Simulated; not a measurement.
# AlCu3 (Fm-3m): reference runs

How does AlCu3 come out in PBE? The cell is run as given and disturbed.

All numbers are computed with an electronic-structure code; they aren't measurements. Logs are shortened: lines on timing, memory, paths and dates and some standing lists are left out, and cuts for length are marked.

### Step 1. Starting point

The structure is cubic, space group Fm-3m (No. 225). The conventional cell has a = 5.776 Å, b = 5.776 Å, c = 5.776 Å, α = 90.00°, β = 90.00°, γ = 90.00°. Around Cu (site symmetry -43m) lie 4 Al at 2.50 Å and 4 Cu at 2.50 Å. Cu (site symmetry m-3m) has 8 Cu at 2.50 Å as nearest neighbours. Al (site symmetry m-3m) is surrounded by 8 Cu at 2.50 Å.

The cell comes from a database or a generator and needn't be the stable form of this composition.

### Step 2. Single point, PBE

Input file input.yaml:

```yaml
crystal:
  lattice:
    - [0.0, 2.888010988, 2.888010988]
    - [2.888010988, 0.0, 2.888010988]
    - [2.888010988, 2.888010988, 0.0]
  atoms:
    - { symbol: Cu, position: [0.75, 0.75, 0.75] }
    - { symbol: Cu, position: [0.25, 0.25, 0.25] }
    - { symbol: Cu, position: [0.5, 0.5, 0.5] }
    - { symbol: Al, position: [0.0, 0.0, 0.0] }
kpoints:
  mp_grid: { grid: [8, 8, 8] }
scf:
  occupations: { method: fermi_dirac, width: 0.05 }
hamiltonian:
  xc: pbe
  pseudopotentials: { kind: all_electron, lapw: { basis_error: 0.001 } }
output:
  forces: true
  stress: true
  eigenvalues: true
  populations: true
```

Potentials or basis: all-electron LAPW, scalar-relativistic.

The run is started by

```
$ dft run input.yaml --threads 2 --pin off --max-ram 6144MiB --backend cpu --events-out ev --progress --plain --runs-dir out
```

The log of the run:

```text
Warning: RAYON_NUM_THREADS=2 ignored (pool sized by the plan → 2); use --threads N
Cu: projections on atomic orbitals take those of the free atom 1s2 2s2 2p6 3s2 3p6 3d10 4s1, of charge +0.00 (hamiltonian.pseudopotentials.projection_atoms)
Al: projections on atomic orbitals take those of the free atom 1s2 2s2 2p6 3s2 3p1, of charge +0.00 (hamiltonian.pseudopotentials.projection_atoms)
LAPW: plane waves up to 9.020 Å⁻¹, error target 1.0e-3 eV per atom; small_component_spin mean_spin; Al in spheres of 1.251 Å, 11 of its electrons in bands, Dirac shells []; Cu in spheres of 1.251 Å, 19 of its electrons in bands, Dirac shells [] (how accurate: hamiltonian.pseudopotentials.lapw.basis_error, Limitations)
Engine: dft, aarch64-unknown-linux-gnu
Pseudopotentials: kind: all_electron
Pseudopotential: Cu, LAPW, valence charge 19, lapw/all_electron/scalar/gaussian/Cu, Koelling and Harmon's equation, gaussian nucleus
Pseudopotential: Al, LAPW, valence charge 11, lapw/all_electron/scalar/gaussian/Al, Koelling and Harmon's equation, gaussian nucleus
Functional definition: PBE
  parameter kappa = 0.804
  parameter beta = 0.06672455060314922
  exchange = pbe_x(kappa = kappa, mu = beta*pi^2/3)
  correlation = pbe_c(beta = beta)
Crystal: 4 atoms, lattice volume = 48.176 Å³
Basis set: ecut = 310.0017696631012 eV, 609 PW (Γ), exchange–correlation at level 2
Bands: 41, of which v1, the nominal top of the filled ones, is band 34 counted from 1 (33 counted from 0)
Symmetry: 48 space group operations
Space group: Fm-3m (ITA 225), of the structure as read, at distance tolerance 3.6e-5 Å
k-points: 29 of 512
Non-local potential: Cu, projectors of the file, none
Non-local potential: Al, projectors of the file, none
Initial density: superposition of atomic densities (chi_scale 0.1, normalization cell, long waves kept (reshape's long-wave potential 0.00 eV rms))
Initial wavefunctions: plane waves of lowest kinetic energy (no species holds an atomic orbital)
Functional: x = pbe(κ = 0.804, μ = 0.2195149727645171), c = pbe(β = 0.06672455060314922)
iter 1 solved again at ethr=2.83e-3 eV; its pass at ethr=1.00e-1 eV (dr2=1.93e0 eV) is discarded
SCF iter   1: F=—  HF=-141715.013124 eV  |F-HF|=—  |Δ(HF+E_count)|=         —  Δρ=6.28e-2  dr2=1.93e0  ethr=2.83e-3  ⟨swp⟩=2.0  Hψ=8584  notcnv=0
preconditioner: auto → none  [insulator: Δε(μ)=0.123 eV  Ē_g=8.367 eV  σ=0.050 eV  W_gap=0.53  n_scr=14 (ndim 8)  ℏωp=32.1 eV  f_vac=0.000  D(μ)=1.25/eV (n_scr^D=8)  ε∞_Penn≈15.7]
SCF iter   2: F=—  HF=-141721.793442 eV  |F-HF|=—  |Δ(HF+E_count)|=    6.78e0  Δρ=5.83e-2  dr2=2.65e0  ethr=2.83e-3  ⟨swp⟩=3.0  Hψ=4251  notcnv=0
SCF iter   3: F=—  HF=-141712.276411 eV  |F-HF|=—  |Δ(HF+E_count)|=    9.52e0  Δρ=2.25e-2  dr2=4.68e-1  ethr=2.83e-3  ⟨swp⟩=2.4  Hψ=3568  notcnv=0
SCF iter   4: F=—  HF=-141711.173881 eV  |F-HF|=—  |Δ(HF+E_count)|=    1.10e0  Δρ=1.16e-2  dr2=7.56e-2  ethr=6.88e-4  ⟨swp⟩=2.8  Hψ=3722  notcnv=0
SCF iter   5: F=—  HF=-141711.079038 eV  |F-HF|=—  |Δ(HF+E_count)|=   9.48e-2  Δρ=5.03e-3  dr2=1.58e-2  ethr=1.11e-4  ⟨swp⟩=2.0  Hψ=3471  notcnv=0
iter 6 solved again at ethr=9.94e-7 eV; its pass at ethr=2.32e-5 eV (dr2=6.76e-4 eV) is discarded
SCF iter   6: F=—  HF=-141711.057953 eV  |F-HF|=—  |Δ(HF+E_count)|=   2.11e-2  Δρ=1.06e-3  dr2=6.75e-4  ethr=9.94e-7  ⟨swp⟩=2.0  Hψ=5846  notcnv=0
SCF iter   7: F=—  HF=-141711.057237 eV  |F-HF|=—  |Δ(HF+E_count)|=   7.15e-4  Δρ=5.86e-4  dr2=2.78e-4  ethr=9.93e-7  ⟨swp⟩=2.0  Hψ=3350  notcnv=0
SCF iter   8: F=—  HF=-141711.056925 eV  |F-HF|=—  |Δ(HF+E_count)|=   3.12e-4  Δρ=7.34e-5  dr2=2.45e-6  ethr=4.09e-7  ⟨swp⟩=2.0  Hψ=3351  notcnv=0
SCF iter   9: F=—  HF=-141711.056921 eV  |F-HF|=—  |Δ(HF+E_count)|=   4.41e-6  Δρ=2.05e-5  dr2=1.93e-7  ethr=3.61e-9  ⟨swp⟩=2.2  Hψ=3356  notcnv=0
SCF iter  10: F=-141711.056920 eV  HF=-141711.056920 eV  |F-HF|=2.82e-9  |Δ(HF+E_count)|=   3.46e-7  Δρ=5.86e-7  dr2=8.16e-11  ethr=2.83e-10  ⟨swp⟩=2.5  Hψ=3379  notcnv=0
SCF 1 converged in 10 iterations: F = -141711.056920 eV  dr2 = 8.16e-11
SCF converged after 10 iterations
Free energy (F): -141711.056920 eV
Harris-Foulkes:  -141711.056920 eV  (|F-HF|=2.82e-9)
Internal energy: -141711.053612 eV  (E = F + TS)
E sigma→0 (E₀):  -141711.055266 eV
Entropy (-TS):   -0.003308 eV (-0.827 meV/atom)
Fermi energy:    15.944455 eV
--- Per-component energies (eV) ---
  E_band       = -1588.163145
  E_kinetic    = 144051.398426
  E_xc         = -6030.740122
  E_electrostatic = -279731.711916  (all electrons and nuclei)
  E_smearing   = -0.003308  (= −TS)
  E_closure    = 0.000000  (closes the sum)
  E_atoms      = -141695.380294  (free atoms, spherical and without spin; not in F)
  Σ components = -141711.056920   (vs F -141711.056920, Δ=0.00e0)
  Basis errors (estimates in eV, not in F): energy 2.1e-4 per atom: plane waves 1.8e-4 (9.2e-5 summed), levels above the bands 4.1e-61, relativity 1.1e-8, radial functions 2.9e-5, core shells 3.3e-11; eigenvalues (radial functions only) 4.8e-7; not estimated: angular momenta, meshes, grids; target (lapw.basis_error) 1.0e-3; muffin-tin radii Al 1.251 Å, Cu 1.251 Å
--- Forces (eV/Å), atoms counted from 1 ---
  atom   1  Cu     0.00000000     0.00000000     0.00000000
  atom   2  Cu     0.00000000     0.00000000     0.00000000
  atom   3  Cu     0.00000000     0.00000000     0.00000000
  atom   4  Al     0.00000000    -0.00000000    -0.00000000
  max |Σ_I F_I| component: 9.25e-18 eV/Å
--- Stress (GPa, compression-positive) ---
        5.818972       0.000000      -0.000000
        0.000000       5.818972      -0.000000
       -0.000000      -0.000000       5.818972
  P = ⅓ Tr σ = 5.8190 GPa (58.190 kbar)
--- Band table (eV; the first three rows and the last of 29) ---
  k-point 0: bands = ["-97.2545", "-97.2520", "-96.9419", "-87.2164", "-54.6288", "-54.6288", "-54.6288", "-54.6207", "-54.6207", "-54.6207", "-54.3121", "-54.3121", "-54.3121", "-48.6779", "-48.6779", "-48.6779", "5.2983", "11.2446", "11.2446", "11.3313", "11.3313", "11.3313", "12.1706", "12.1706", "12.1706", "13.1965", "13.1965", "13.1965", "13.3757", "13.3757", "13.4906", "13.4906", "19.7002", "19.7002", "19.7002", "20.0914", "20.0914", "20.0914", "21.0599", "22.4799", "22.7673"]
  k-point 1: bands = ["-97.2543", "-97.2521", "-96.9419", "-87.2164", "-54.6292", "-54.6287", "-54.6287", "-54.6211", "-54.6211", "-54.6203", "-54.3123", "-54.3120", "-54.3120", "-48.6780", "-48.6779", "-48.6779", "5.5150", "11.2052", "11.2052", "11.2413", "11.4644", "11.4644", "12.1527", "12.1527", "12.1677", "13.0366", "13.0819", "13.0819", "13.4317", "13.4317", "13.4780", "13.4780", "17.5116", "19.0645", "19.0645", "20.2410", "20.7727", "20.7727", "21.9317", "22.3091", "22.3091"]
  k-point 2: bands = ["-97.2540", "-97.2524", "-96.9420", "-87.2164", "-54.6291", "-54.6281", "-54.6281", "-54.6219", "-54.6219", "-54.6202", "-54.3126", "-54.3117", "-54.3117", "-48.6780", "-48.6779", "-48.6779", "6.1537", "10.9116", "11.2340", "11.2340", "11.6744", "11.6744", "11.9853", "12.1183", "12.1183", "12.7780", "12.8670", "12.8670", "13.4225", "13.4225", "13.5110", "13.5110", "15.4518", "18.5893", "18.5893", "19.8899", "20.2929", "20.2929", "21.8293", "23.1210", "23.1210"]
  k-point 28: bands = ["-97.2531", "-97.2531", "-96.9422", "-87.2164", "-54.6347", "-54.6306", "-54.6258", "-54.6258", "-54.6167", "-54.6167", "-54.3125", "-54.3125", "-54.3104", "-48.6780", "-48.6780", "-48.6779", "9.3425", "10.2013", "10.2013", "10.7218", "11.9970", "12.0453", "12.0793", "12.0793", "12.3363", "12.3363", "12.7587", "12.9035", "13.4255", "13.4255", "13.5858", "13.6033", "13.7710", "13.9808", "13.9808", "21.5362", "21.5362", "21.5979", "21.6763", "27.1603", "28.6802"]
--- Löwdin populations: 4 sites ---
  site symbol       q [e]
     0     Cu     28.4440
     1     Cu     28.4440
     2     Cu     28.5307
     3     Al     14.1820
  spilling = 0.003992 (of n_electrons = 100.000000)
```

It took 22 s on 2 threads of Arm Neoverse N1, shared host; peak memory 0.44 GiB.

Results:

* Free energy: -141711.0569 eV
* Pressure: 5.8 GPa
* Band gap on the k mesh: none (metal or under the smearing width)
* Loewdin charges: Cu +0.56, +0.47; Al -1.18 e

Caveat: the atomic charges don't sum to the cell's charge.

### Step 3. Single point, PBE (atoms moved at random, drawn with an rms of 0.05 Å)

Changes to input.yaml since step 2:

```diff
@@ -6,6 +6,6 @@
   atoms:
-    - { symbol: Cu, position: [0.75, 0.75, 0.75] }
-    - { symbol: Cu, position: [0.25, 0.25, 0.25] }
-    - { symbol: Cu, position: [0.5, 0.5, 0.5] }
-    - { symbol: Al, position: [0.0, 0.0, 0.0] }
+    - { symbol: Cu, position: [0.757208, 0.751435, 0.748156] }
+    - { symbol: Cu, position: [0.255633, 0.256945, 0.251367] }
+    - { symbol: Cu, position: [0.489428, 0.498275, 0.510877] }
+    - { symbol: Al, position: [-0.005813, -0.015955, 0.006584] }
 kpoints:
```

Potentials or basis: all-electron LAPW, scalar-relativistic.

The run is started by

```
$ dft run input.yaml --threads 2 --pin off --max-ram 6144MiB --backend cpu --events-out ev --progress --plain --runs-dir out
```

The log of the run:

```text
Warning: RAYON_NUM_THREADS=2 ignored (pool sized by the plan → 2); use --threads N
Cu: projections on atomic orbitals take those of the free atom 1s2 2s2 2p6 3s2 3p6 3d10 4s1, of charge +0.00 (hamiltonian.pseudopotentials.projection_atoms)
Al: projections on atomic orbitals take those of the free atom 1s2 2s2 2p6 3s2 3p1, of charge +0.00 (hamiltonian.pseudopotentials.projection_atoms)
LAPW: plane waves up to 9.276 Å⁻¹, error target 1.0e-3 eV per atom; small_component_spin mean_spin; Al in spheres of 1.205 Å, 11 of its electrons in bands, Dirac shells []; Cu in spheres of 1.221 Å, 19 of its electrons in bands, Dirac shells [] (how accurate: hamiltonian.pseudopotentials.lapw.basis_error, Limitations)
[... 9 set-up lines as earlier in the session ...]
Crystal: 4 atoms, lattice volume = 48.176 Å³
Basis set: ecut = 327.804451015236 eV, 645 PW (Γ), exchange–correlation at level 2
Bands: 41, of which v1, the nominal top of the filled ones, is band 34 counted from 1 (33 counted from 0)
Symmetry: 1 space group operations
Space group: P1 (ITA 1), of the structure as read, at distance tolerance 3.6e-5 Å
k-points: 260 of 512 (time reversal used)
[... 5 set-up lines as earlier in the session ...]
iter 1 solved again at ethr=3.28e-3 eV; its pass at ethr=1.00e-1 eV (dr2=2.23e0 eV) is discarded
SCF iter   1: F=—  HF=-141714.959189 eV  |F-HF|=—  |Δ(HF+E_count)|=         —  Δρ=6.87e-2  dr2=2.23e0  ethr=3.28e-3  ⟨swp⟩=2.0  Hψ=71512  notcnv=0
preconditioner: auto → Kerker (q_TF=auto, 2.890 Å⁻¹)  [metal: Δε(μ)=0.102 eV  Ē_g=8.373 eV  σ=0.050 eV  W_gap=0.45  n_scr=14 (ndim 8)  ℏωp=32.1 eV  f_vac=0.000  D(μ)=1.24/eV (n_scr^D=8)]
SCF iter   2: F=—  HF=-141719.614315 eV  |F-HF|=—  |Δ(HF+E_count)|=    4.66e0  Δρ=4.09e-2  dr2=1.03e0  ethr=3.28e-3  ⟨swp⟩=3.0  Hψ=37653  notcnv=0
iter 3 solved again at ethr=1.31e-4 eV; its pass at ethr=1.51e-3 eV (dr2=8.90e-2 eV) is discarded
SCF iter   3: F=—  HF=-141711.654678 eV  |F-HF|=—  |Δ(HF+E_count)|=    7.96e0  Δρ=1.08e-2  dr2=8.89e-2  ethr=1.31e-4  ⟨swp⟩=2.0  Hψ=55349  notcnv=0
SCF iter   4: F=—  HF=-141711.069638 eV  |F-HF|=—  |Δ(HF+E_count)|=   5.85e-1  Δρ=1.26e-2  dr2=6.82e-2  ethr=1.31e-4  ⟨swp⟩=3.0  Hψ=36150  notcnv=0
SCF iter   5: F=—  HF=-141711.032287 eV  |F-HF|=—  |Δ(HF+E_count)|=         —  Δρ=7.29e-3  dr2=3.59e-2  ethr=1.00e-4  ⟨swp⟩=2.0  Hψ=30504  notcnv=0
the basis was enlarged: its passes take 78.4 KiB over the memory plan, 2 of 2 planned eigensolver slots
SCF iter   6: F=—  HF=-141711.003195 eV  |F-HF|=—  |Δ(HF+E_count)|=   2.91e-2  Δρ=3.00e-3  dr2=4.46e-3  ethr=5.28e-5  ⟨swp⟩=2.0  Hψ=29967  notcnv=0
SCF iter   7: F=—  HF=-141711.003816 eV  |F-HF|=—  |Δ(HF+E_count)|=   6.21e-4  Δρ=6.02e-4  dr2=1.67e-4  ethr=6.55e-6  ⟨swp⟩=2.0  Hψ=29963  notcnv=0
SCF iter   8: F=—  HF=-141711.004145 eV  |F-HF|=—  |Δ(HF+E_count)|=   3.29e-4  Δρ=5.45e-4  dr2=2.13e-4  ethr=2.46e-7  ⟨swp⟩=2.3  Hψ=30065  notcnv=0
SCF iter   9: F=—  HF=-141711.003893 eV  |F-HF|=—  |Δ(HF+E_count)|=   2.52e-4  Δρ=2.83e-4  dr2=2.77e-5  ethr=2.46e-7  ⟨swp⟩=2.0  Hψ=29976  notcnv=0
SCF iter  10: F=—  HF=-141711.003837 eV  |F-HF|=—  |Δ(HF+E_count)|=   5.66e-5  Δρ=5.05e-5  dr2=7.48e-7  ethr=4.08e-8  ⟨swp⟩=2.0  Hψ=29965  notcnv=0
SCF iter  11: F=-141711.003835 eV  HF=-141711.003835 eV  |F-HF|=2.78e-8  |Δ(HF+E_count)|=   1.87e-6  Δρ=7.32e-6  dr2=3.03e-8  ethr=1.10e-9  ⟨swp⟩=2.4  Hψ=30221  notcnv=0
SCF 1 converged in 11 iterations: F = -141711.003835 eV  dr2 = 3.03e-8
SCF converged after 11 iterations
Free energy (F): -141711.003835 eV
Harris-Foulkes:  -141711.003835 eV  (|F-HF|=2.78e-8)
Internal energy: -141711.000154 eV  (E = F + TS)
E sigma→0 (E₀):  -141711.001994 eV
Entropy (-TS):   -0.003681 eV (-0.920 meV/atom)
Fermi energy:    15.950210 eV
--- Per-component energies (eV) ---
  E_band       = -1588.473187
  E_kinetic    = 144051.823215
  E_xc         = -6030.799507
  E_electrostatic = -279732.023861  (all electrons and nuclei)
  E_smearing   = -0.003681  (= −TS)
  E_closure    = 0.000000  (closes the sum)
  E_atoms      = -141695.380294  (free atoms, spherical and without spin; not in F)
  Σ components = -141711.003835   (vs F -141711.003835, Δ=0.00e0)
  Basis errors (estimates in eV, not in F): energy 2.2e-4 per atom: plane waves 1.9e-4 (1.0e-4 summed), levels above the bands 4.5e-61, relativity 1.7e-8, radial functions 2.9e-5, core shells 9.8e-11; eigenvalues (radial functions only) 4.2e-7; not estimated: angular momenta, meshes, grids; target (lapw.basis_error) 1.0e-3; muffin-tin radii Al 1.205 Å, Cu 1.221 Å
--- Forces (eV/Å), atoms counted from 1 ---
  atom   1  Cu    -0.00307486    -0.13919496    -0.49329289
  atom   2  Cu    -0.17190227    -0.06274659    -0.55097036
  atom   3  Cu    -0.12330700     0.12601808     0.39231095
  atom   4  Al     0.29827953     0.07592166     0.65193718
  max |Σ_I F_I| component: 1.51e-5 eV/Å
--- Stress (GPa, compression-positive) ---
        6.530874       0.031310       0.180423
        0.031310       6.508994       0.202626
        0.180423       0.202626       6.057149
  P = ⅓ Tr σ = 6.3657 GPa (63.657 kbar)
--- Band table (eV; the first three rows and the last of 260) ---
  k-point 0: bands = ["-97.2613", "-97.2582", "-96.9451", "-87.2127", "-54.6545", "-54.6514", "-54.6352", "-54.6253", "-54.6130", "-54.6102", "-54.3170", "-54.3154", "-54.3133", "-48.6753", "-48.6736", "-48.6735", "5.2968", "11.2110", "11.2248", "11.3257", "11.3370", "11.3510", "12.1585", "12.1674", "12.1703", "13.1752", "13.1930", "13.1964", "13.3667", "13.3702", "13.4771", "13.4886", "19.5547", "19.5579", "19.6969", "20.0693", "20.2238", "20.2475", "21.1074", "22.4670", "22.7504"]
  k-point 1: bands = ["-97.2612", "-97.2583", "-96.9452", "-87.2127", "-54.6545", "-54.6514", "-54.6352", "-54.6252", "-54.6132", "-54.6102", "-54.3169", "-54.3154", "-54.3132", "-48.6753", "-48.6736", "-48.6735", "5.5134", "11.1706", "11.1933", "11.2571", "11.4578", "11.4668", "12.1443", "12.1506", "12.1631", "13.0274", "13.0668", "13.0828", "13.4174", "13.4260", "13.4684", "13.4778", "17.4962", "19.0184", "19.0647", "20.1807", "20.8129", "20.8731", "21.9377", "22.3002", "22.3098"]
  k-point 2: bands = ["-97.2609", "-97.2584", "-96.9452", "-87.2127", "-54.6545", "-54.6515", "-54.6350", "-54.6255", "-54.6135", "-54.6102", "-54.3168", "-54.3154", "-54.3131", "-48.6753", "-48.6736", "-48.6735", "6.1520", "10.8962", "11.2241", "11.2328", "11.6623", "11.6748", "11.9858", "12.1125", "12.1163", "12.7692", "12.8426", "12.8711", "13.4084", "13.4185", "13.5028", "13.5090", "15.4427", "18.5639", "18.5890", "19.8584", "20.3114", "20.3400", "21.8299", "23.1184", "23.1335"]
  k-point 259: bands = ["-97.2605", "-97.2587", "-96.9453", "-87.2127", "-54.6546", "-54.6509", "-54.6342", "-54.6271", "-54.6139", "-54.6098", "-54.3181", "-54.3146", "-54.3124", "-48.6754", "-48.6736", "-48.6735", "8.2629", "8.7807", "11.3589", "11.3669", "11.7950", "11.8582", "11.8653", "12.1343", "12.1387", "12.5254", "12.5445", "12.5992", "13.3756", "13.3851", "13.5381", "13.5505", "13.8406", "18.5669", "18.6100", "18.8708", "18.9072", "19.5701", "21.4904", "26.3121", "26.3425"]
--- Löwdin populations: 4 sites ---
  site symbol       q [e]
     0     Cu     28.4444
     1     Cu     28.4443
     2     Cu     28.5311
     3     Al     14.1807
  spilling = 0.003996 (of n_electrons = 100.000000)
```

populations.tsv:

```text
# site	symbol	l	j	q
# orbitals = lowdin
# n_electrons = 100.000000
# spilling = 0.003996
# projection_atom_Cu: 1s2 2s2 2p6 3s2 3p6 3d10 4s1
# projection_atom_Al: 1s2 2s2 2p6 3s2 3p1
0	Cu	0_1S	-	1.999978
0	Cu	0_2S	-	1.998897
0	Cu	0_3S	-	1.972724
0	Cu	0_4S	-	0.724062
0	Cu	1_2P	-	5.999994
0	Cu	1_3P	-	5.997666
0	Cu	2_3D	-	9.751031
1	Cu	0_1S	-	1.999978
1	Cu	0_2S	-	1.998894
1	Cu	0_3S	-	1.972668
1	Cu	0_4S	-	0.723958
1	Cu	1_2P	-	5.999994
1	Cu	1_3P	-	5.997656
1	Cu	2_3D	-	9.751126
2	Cu	0_1S	-	1.999986
2	Cu	0_2S	-	1.999297
2	Cu	0_3S	-	1.982110
2	Cu	0_4S	-	0.799190
2	Cu	1_2P	-	5.999998
2	Cu	1_3P	-	5.998965
2	Cu	2_3D	-	9.751582
3	Al	0_1S	-	1.999907
3	Al	0_2S	-	1.991598
3	Al	0_3S	-	1.209009
3	Al	1_2P	-	5.996865
3	Al	1_3P	-	2.983308
```

Wall time 6.2 min (2 threads of Arm Neoverse N1, shared host); peak memory 1.5 GiB.

Results:

| Quantity | Value |
| --- | --- |
| Free energy | -141711.0038 eV |
| Pressure | 6.4 GPa |
| Largest force | 0.721 eV/Å |
| Band gap on the k mesh | none (metal or under the smearing width) |
| Loewdin charges | Cu +0.56, +0.47; Al -1.18 e |

Forces in eV/Å, atoms in the order of the input:
```
Cu  -0.003 -0.139 -0.493
Cu  -0.172 -0.063 -0.551
Cu  -0.123  0.126  0.392
Al   0.298  0.076  0.652
```

Stress tensor (GPa, compression positive):
```
6.53 0.03 0.18
0.03 6.51 0.20
0.18 0.20 6.06
```

Levels at points of the mesh, in eV from the Fermi level:
```
              k point  band 32  band 33  band 34  band 35  band 36  band 37
   (0.00, 0.00, 0.00)    -2.46     3.60     3.61     3.75     4.12     4.27
  (0.00, 0.00, -0.50)    -2.41    -2.13     2.61     2.67     2.93     2.98
  (0.00, -0.50, 0.00)    -2.42    -2.14     2.63     2.70     2.90     2.95
 (0.00, -0.50, -0.50)    -2.31    -2.16    -2.15    -2.08     1.99     2.34
  (-0.50, 0.00, 0.00)    -2.41    -2.12     2.57     2.69     2.91     3.00
 (-0.50, 0.00, -0.50)    -2.31    -2.18    -2.14    -2.07     1.98     2.34
 (-0.50, -0.50, 0.00)    -2.32    -2.18    -2.16    -2.05     1.99     2.34
(-0.50, -0.50, -0.50)    -2.40    -2.11     2.62     2.66     2.92     2.96
```

Caveat: the atomic charges don't sum to the cell's charge.
